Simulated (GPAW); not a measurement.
**TmCu in GPAW: convergence with k mesh**

Crystal: TmCu.

```
Tm Cu
1.0
     3.38449    0.00000    0.00000
     0.00000    3.38449    0.00000
     0.00000    0.00000    3.38449
Tm Cu
1 1
Direct
  0.50000 0.50000 0.50000
  0.00000 0.00000 0.00000
```

The cell comes from a database or a generator and needn't be the stable form of this composition.

| Item | Value |
| --- | --- |
| Program | GPAW 26.7.0 |
| Task | convergence study |
| Functional | PBE |
| Potentials or basis | GPAW PAW data sets (gpaw-data 1.2.1) |
| Cutoff | 800 eV |
| Basis | pw |
| k mesh | 2 × 2 × 2 |
| Occupations | fermi-dirac, width 0.05 eV |
| Spin | collinear spin, ferromagnetic start |
| Starting moments | [2.0, 0.6] μB |

These are the settings of the first run; the series varies k mesh, with any setting tied to it.

Hardware: 1 thread of Arm Neoverse V1, on a shared host.

The values tried are 2 × 2 × 2, 3 × 3 × 3, 4 × 4 × 4, 5 × 5 × 5, 6 × 6 × 6, 7 × 7 × 7, 9 × 9 × 9, 11 × 11 × 11, loosest first. From which on does the pressure stay within 0.1 GPa of the tightest run that finished?

From 9 × 9 × 9 on.

```
      k mesh  energy less the tightest run, at zero smearing (meV/atom)  pressure (GPa)  largest site moment (μB)  SCF cycles  CPU time (s)  peak memory (GiB)
   2 × 2 × 2                                                    -238.35            0.97                      1.32          18            27               0.19
   3 × 3 × 3                                                     167.55            6.90                      1.24          34            48               0.19
   4 × 4 × 4                                                     -64.82            5.67                      1.29          17            49               0.21
   5 × 5 × 5                                                      -3.49            5.86                      1.27          20            57               0.21
   6 × 6 × 6                                                      13.19            5.86                      1.28          19            96               0.23
   7 × 7 × 7                                                     -12.95            5.47                      1.29          19            96               0.23
   9 × 9 × 9                                                       3.18            5.79                      1.29          19           160               0.27
11 × 11 × 11                                                       0.00            5.87                      1.30          18           240               0.32
```

Against the tightest run, the largest site moment stays within 0.02 μB from 6 × 6 × 6 on. Not settled before the last step: the energy (to 1 meV/atom). Meshes of other sizes hit other points, so gaps and Fermi surfaces needn't settle smoothly. The tightest run that finished is the yardstick and may itself not be fully converged.

Caveat, for the tightest run too: with these Cu and Au data sets, volumes or pressures lay over 1.5 % or 2 GPa off other programs in two to four cells of ten; one-centre terms of the f shell are cut off; the magnetic or orbital state may not be the lowest; spin-orbit coupling is left out, which moves the levels of the heavy elements; without U or exact exchange the f levels are misplaced, which can close gaps and shift moments and volumes. The state reached can hang on the start; a lower one may exist.
